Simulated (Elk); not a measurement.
**Al: Fourier components of the all-electron density**

```yaml
crystal:
  lattice:
    - [0.00000, 2.01946, 2.01946]
    - [2.01946, 0.00000, 2.01946]
    - [2.01946, 2.01946, 0.00000]
  atoms:
    - { symbol: Al, position: [0.00000, 0.00000, 0.00000] }
```

Structure from Materials Project entry mp-134 (possibly hypothetical), not relaxed further.

Level of theory: Elk 11.2.3 with local patches, DFT, PBE, all-electron APW+lo, Dirac cores, scalar-relativistic bands.

The runs use a Γ-centred 14×14×14 k mesh, Fermi–Dirac smearing of 0.0816 eV, R·Kmax = 8 on the mean sphere radius, lmax = 10, no spin polarisation; Elk's stock basis has no local orbital for empty d or f shells, so empty levels can lie too high; no run of a second program bears this one out, and levels, gaps and moments can depend on Elk's basis and start.

|F| is in electrons for the cell listed above (1 atom), for atoms at rest (no thermal factor, no anomalous dispersion); h k l refer to that cell's reciprocal vectors, one member of each set of equal d and |F|.

```json
{"h k l": "1 0 0", "count": "8", "d (Å)": "2.3319", "sin θ/λ (1/Å)": "0.214", "F modulus (e)": "8.87"}
{"h k l": "0 1 1", "count": "6", "d (Å)": "2.0195", "sin θ/λ (1/Å)": "0.248", "F modulus (e)": "8.39"}
{"h k l": "1 -1 0", "count": "12", "d (Å)": "1.4280", "sin θ/λ (1/Å)": "0.350", "F modulus (e)": "7.31"}
{"h k l": "1 -1 1", "count": "24", "d (Å)": "1.2178", "sin θ/λ (1/Å)": "0.411", "F modulus (e)": "6.65"}
{"h k l": "0 0 2", "count": "8", "d (Å)": "1.1659", "sin θ/λ (1/Å)": "0.429", "F modulus (e)": "6.46"}
{"h k l": "2 2 0", "count": "6", "d (Å)": "1.0097", "sin θ/λ (1/Å)": "0.495", "F modulus (e)": "5.74"}
{"h k l": "2 -1 0", "count": "24", "d (Å)": "0.9266", "sin θ/λ (1/Å)": "0.540", "F modulus (e)": "?"}
{"h k l": "1 2 -1", "count": "24", "d (Å)": "0.9031", "sin θ/λ (1/Å)": "0.554", "F modulus (e)": "5.14"}
{"h k l": "3 1 0", "count": "24", "d (Å)": "0.8244", "sin θ/λ (1/Å)": "0.606", "F modulus (e)": "4.65"}
{"h k l": "1 -2 -2", "count": "32", "d (Å)": "0.7773", "sin θ/λ (1/Å)": "0.643", "F modulus (e)": "4.33"}
{"h k l": "2 0 -2", "count": "12", "d (Å)": "0.7140", "sin θ/λ (1/Å)": "0.700", "F modulus (e)": "3.88"}
{"h k l": "1 -2 2", "count": "48", "d (Å)": "0.6827", "sin θ/λ (1/Å)": "0.732", "F modulus (e)": "?"}
{"h k l": "1 1 4", "count": "30", "d (Å)": "0.6732", "sin θ/λ (1/Å)": "0.743", "F modulus (e)": "3.58"}
{"h k l": "3 2 -1", "count": "24", "d (Å)": "0.6386", "sin θ/λ (1/Å)": "0.783", "F modulus (e)": "3.33"}
{"h k l": "4 3 4", "count": "24", "d (Å)": "0.6159", "sin θ/λ (1/Å)": "0.812", "F modulus (e)": "3.16"}
{"h k l": "2 -2 -2", "count": "24", "d (Å)": "0.6089", "sin θ/λ (1/Å)": "0.821", "F modulus (e)": "3.11"}
{"h k l": "0 0 4", "count": "8", "d (Å)": "0.5830", "sin θ/λ (1/Å)": "0.858", "F modulus (e)": "2.92"}
{"h k l": "0 3 4", "count": "48", "d (Å)": "0.5656", "sin θ/λ (1/Å)": "0.884", "F modulus (e)": "?"}
```

Q: Fill in the row 1 -2 2.

A: |F| = 3.65 e.

Q: Fill in the row 2 -1 0.

A: |F| = 5.28 e.

Q: Fill in the row 0 3 4.

A: |F| = 2.79 e.

Q: What is F(000)?

A: The number of electrons in the cell, 13.

Timing: the Elk run behind this took 11 s (wall time) on one thread (processor not recorded).
